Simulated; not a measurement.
**Phonons of NaFeAs**

The computed numbers are results of PBEsol, scalar-relativistic (collinear spin) in a plane-wave PAW code at 420 eV, Gaussian smearing of 0.15 eV. The datasets are the program's generated set soft_2.

```
As Fe Na
1.0
     3.85887    0.00000    0.00000
     0.00000    3.85887    0.00000
     0.00000    0.00000    6.86705
As Fe Na
2 2 2
Cartesian
  1.9294 0.0000 1.2717
  0.0000 1.9294 5.5954
  0.0000 0.0000 0.0000
  1.9294 1.9294 0.0000
  0.0000 1.9294 2.3882
  1.9294 0.0000 4.4788
```

The chain of runs began from a structure of the Materials Project database, expanded in volume; all values here are this work's own. Such entries can be computed or ordered models and not known phases.

Moments typed, the run going on from the state of an earlier one (μB, in the order of the atoms): 0.0, 0.0, 0.11, 0.11, 0.0, 0.0.

The moments died out.

Force constants come from finite displacements in a 2×2×1 supercell (the unit cell's 10×10×6 k-mesh, folded to it); the long-range dipole term is not included. Points in reciprocal vectors of this cell: Γ = (0.000, 0.000, 0.000), X = (0.000, 0.500, 0.000), M = (0.500, 0.500, 0.000), Z = (0.000, 0.000, 0.500), R = (0.000, 0.500, 0.500), A = (0.500, 0.500, 0.500).

The supercell isn't repeated along every axis, so wave vectors with a part along such an axis can't be had from it and are left out, and thermodynamic sums miss that dispersion.

Frequencies at the named points (cm⁻¹, imaginary ones negative):
```tsv
point	ω (cm⁻¹)
Γ	0 0 0 139 139 166 166 168 189 189 190 206 247 292 292 296 313 313
X	102 102 125 125 158 158 168 168 187 187 210 210 264 264 296 296 305 305
M	117 117 141 141 162 162 171 171 180 180 231 231 240 240 280 280 305 305
```

**Question.** Is the structure dynamically stable along this path, and where does the spectrum end?

**Answer.** Yes: no branch is imaginary beyond numerical noise. The highest frequency is 314 cm⁻¹, between M and Γ. Points that don't fit the supercell are interpolated.

**Question.** What does the harmonic approximation give for the vibrational free energy, entropy and heat capacity?

**Answer.** Zero-point energy 37.1 meV/atom.
| T (K) | F_vib (meV/atom) | S (J/K per mole of atoms) | C_V (J/K per mole of atoms) |
| --- | --- | --- | --- |
| 100 | 34.3 | 8.0 | 13.4 |
| 200 | 19.4 | 20.2 | 20.8 |
| 300 | -6.3 | 29.1 | 22.9 |
| 400 | -40.1 | 35.8 | 23.8 |
| 500 | -80.1 | 41.2 | 24.2 |
| 600 | -125.1 | 45.6 | 24.4 |
| 700 | -174.3 | 49.4 | 24.6 |
| 800 | -227.2 | 52.6 | 24.6 |
| 900 | -283.3 | 55.6 | 24.7 |
| 1000 | -342.3 | 58.2 | 24.7 |

The highest mode, 314 cm⁻¹, is worth 450 K. At 300 K the heat capacity has reached 92 % of the classical limit 3R = 24.9 J/K per mole of atoms.

The crystal is a metal or nearly so; low and unstable modes depend on mesh and smearing.

Run time: 8.9 min on 4 threads of AMD EPYC 9R45 96-Core Processor (Zen 5), on a shared host, peak memory 5.8 GiB.
